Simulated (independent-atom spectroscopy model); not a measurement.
## Cu₃SbSe₄: X-ray fluorescence

Material: Cu₃SbSe₄, density 5.772 g/cm³ (from a cell in the Crystallography Open Database). Calculated with the Sherman equation for a thick sample under monochromatic light: primary fluorescence only, ideal detector. Only a fixed set of main lines is modelled (Kα, Kβ; from Sc Lℓ, Lη, Lα, Lβ1-4,6,15, Lγ1-3; from Gd Mα and Mβ, which are rough), and Siegbahn partners within 80 eV are merged at their weighted mean. Lines under 1 keV or 0.3 % are left out.

Conditions: 20.216 keV photons, incidence 45°, take-off 45° from the surface.

| energy (keV) | assignment | relative intensity | depth (μm) |
| --- | --- | --- | --- |
| 8.041 | Cu Kα1,2 | 28.4 | 8.5 |
| 8.905 | Cu Kβ1,3 | 4.6 | 10 |
| 11.208 | Se Kα1,2 | 100.0 | 9.9 |
| 12.494 | Se Kβ1,3 | 18.2 | 12 |
| 12.652 | Se Kβ2 | 1.0 | 12 |

The depth is the 1/e sampling depth of each line in this geometry.

Task: How do the shares of the listed intensity compare with the atomic fractions?

Result: Se: 78.3 % of the intensity, 50.0 % of the atoms; Cu: 21.7 % of the intensity, 37.5 % of the atoms. Excitation, fluorescence yield and absorption in the matrix differ from line to line. No peak is listed for Sb (not excited, outside the range or under the cut).
